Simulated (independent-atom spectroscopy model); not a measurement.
## Electron backscattering and penetration of LuMn₆Ge₆

Material: LuMn₆Ge₆, density 8.213 g/cm³ (from a cell in the Crystallography Open Database). Simulated by single-scattering Monte Carlo in a thick homogeneous target (6000 tracks per energy, so values carry statistical noise): Dirac partial-wave elastic cross sections of free atoms and continuous slowing down by the Joy-Luo formula, without straggling or secondary electrons. Tracks are followed down to 3 % of the beam energy or 100 eV, whichever is larger.

Input settings:

```yaml
task: "sem"
elements: ["Lu", "Mn", "Ge"]
counts: [1, 6, 6]
density: 8.213   # g/cm^3
beam_energy: [3, 5, 20]   # keV
tilt: 30   # deg
```

Beam tilt 30° from the normal.

```
beam (keV)  backscatter coefficient  mean exit energy / beam energy  depth holding 99 % of tracks (nm)  median deposition depth (nm)  radius holding 90 % of exits (nm)
         3                     0.37                            0.71                                 58                            16                                 30
         5                     0.37                            0.72                                120                            35                                 67
        20                     0.38                            0.72                               1100                           330                                650
```

Run: 0.65 s of CPU time on 1 thread of Intel(R) Xeon(R) Processor @ 2.60GHz (shared host), peak memory 0.87 GiB.
